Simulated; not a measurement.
Relaxed bulk Ga2AsP:

```cif
data_structure
_symmetry_space_group_name_H-M 'P 1'
_symmetry_Int_Tables_number 1
_cell_length_a 6.8917
_cell_length_b 6.8917
_cell_length_c 6.8917
_cell_angle_alpha 33.535
_cell_angle_beta 33.535
_cell_angle_gamma 33.535
_cell_volume 88.98
loop_
_atom_site_label
_atom_site_type_symbol
_atom_site_fract_x
_atom_site_fract_y
_atom_site_fract_z
_atom_site_occupancy
Ga1 Ga 0.99746 0.99746 0.99746 1
Ga2 Ga 0.50264 0.50264 0.50264 1
P1 P 0.62505 0.62505 0.62505 1
As1 As 0.12485 0.12485 0.12485 1
```

Miller indices refer to the conventional cell of R3m (No. 160), a = 3.976 Å, b = 3.976 Å, c = 19.494 Å, α = 90.00°, β = 90.00°, γ = 120.00°. The bulk's gap is 0.73 eV.

Consider the (001) slab of 8 planes, 10.6 Å thick with 15 Å of vacuum as cut; outer planes P (top) and Ga (bottom), all atoms relaxed.

These are results of DFT PBE, scalar-relativistic, plane waves, PAW, not measurements. Settings: cutoff 420 eV, Γ-centred mesh 9×9×1 on the computed 8-atom cell, Gaussian smearing of 0.05 eV; no spin polarisation. The cell repeats along c with a dipole correction in the vacuum.

Q: Predict the surface energy (mean of both faces).

A: 1.29 J/m².

Q: Predict the gap of the slab on the mesh.

A: 0.03 eV.

Q: Predict the dipole of the slab along +c, per cell.

A: -0.17 e·Å.

Q: The top two planes lie 0.762 Å apart in the bulk. How does relaxation change this?

A: The spacing becomes 0.596 Å (-21.7 %).

An odd mesh misses points on the zone edge, so a gap read on it can be too wide. Gaps are read on the k points sampled, so a band crossing between them can be missed.

Wall times, where recorded: PBE single point (8 atoms), 46 s on one thread of Intel Xeon Platinum 8259CL (Skylake/Cascade Lake); PBE cell relaxation (4 atoms), 1.9 min on one thread of Arm Neoverse V1; PBE relaxation (8 atoms), 2.5 min on one thread of Intel Xeon Platinum 8259CL (Skylake/Cascade Lake). The times give a sense of scale, and aren't a controlled comparison. The hosts were shared with other jobs. The program was a development build.
